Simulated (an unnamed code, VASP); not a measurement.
Two plane-wave programs on Li2O

INCAR

```
PREC     = Accurate       # precision mode
ENCUT    = 520            # plane-wave cutoff, eV
EDIFF    = 1E-7           # SCF threshold, eV
ISMEAR   = 0              # smearing method
SIGMA    = 0.05           # smearing width, eV
LREAL    = F              # projectors in reciprocal space
LASPH    = T              # aspherical terms in the spheres
NELM     = 80             # most SCF steps
ALGO     = Fast           # electronic algorithm
ISIF     = 2              # what is computed and relaxed
LWAVE    = F              # write WAVECAR
LCHARG   = F              # write CHGCAR
GGA      = PE             # functional
NBANDS   = 13             # bands
```

Contents of KPOINTS:

```
Automatic mesh
0
Gamma
  8 8 8
```

POSCAR

```
Li2O
1.0
    0.0000000000      2.3129114561      2.3129114561
    2.3129114561      0.0000000000      2.3129114561
    2.3129114561      2.3129114561      0.0000000000
Li O
2 1
Direct
    0.2039973743      0.2500000000      0.2500000000
    0.7039973743      0.7500000000      0.7500000000
    0.0399097722      0.0000000000      0.0000000000
```

Input for the unnamed code:

```yaml
crystal:
  lattice:
    - [0.0, 2.3129114561, 2.3129114561]
    - [2.3129114561, 0.0, 2.3129114561]
    - [2.3129114561, 2.3129114561, 0.0]
  atoms:
    - { symbol: Li, position: [0.2039973743, 0.25, 0.25] }
    - { symbol: Li, position: [0.7039973743, 0.75, 0.75] }
    - { symbol: O, position: [0.0399097722, 0.0, 0.0] }
basis:
  ecutwfc: 520.0
kpoints:
  mp_grid: { grid: [8, 8, 8] }
hamiltonian:
  xc: pbe
scf:
  occupations: { method: gaussian, width: 0.05 }
output:
  forces: true
  stress: true
  eigenvalues: true
```

Change from the starting cell: mode 5 frozen in at -0.106 Å and mode 6 at -0.106 Å (largest displacements).

Alike in both runs: task single point; functional PBE; k mesh 8 × 8 × 8; occupations gaussian, width 0.05 eV; no spin polarisation.

|  | VASP | unnamed code |
| --- | --- | --- |
| version | VASP 6.6.1 | unnamed code |
| potentials or method | VASP PAW PBE potentials, release 64 (Li_sv, O) | scalar-relativistic, plane waves, PAW |
| plane-wave cutoff (eV) | 520 | 520 |
| valence electrons in the cell | 12 | 12 |

```tsv
	VASP	unnamed code	unnamed code less VASP
gap on the k mesh at the Fermi level (eV)	4.82	4.84	+0.020
least direct gap on the mesh (eV)	5.11	5.10	-0.010
rms of the force components (eV/Å)	0.719	0.689	-0.0302
```

Atom by atom the forces differ by 0.030 eV/Å (rms over components). With one functional, cell and mesh, what is left measures potentials, basis and numerics.

Caveats: forces of over 1 eV/Å show positions far from the minimum, so gaps and moduli don't describe the material at rest. A k mesh can miss the band edges.

Cost of the runs:

- unnamed code: 2.4 s of wall time on 1 thread of an Arm Neoverse V2, started by `dft run input.yaml --threads 1 --pin off --max-ram 2048MiB --backend cpu --events-out ev --progress --plain --runs-dir out`.

Each time is that of a single run on a shared host, so it is rough. A time includes anything else that the run computed. The unnamed code was a development build.
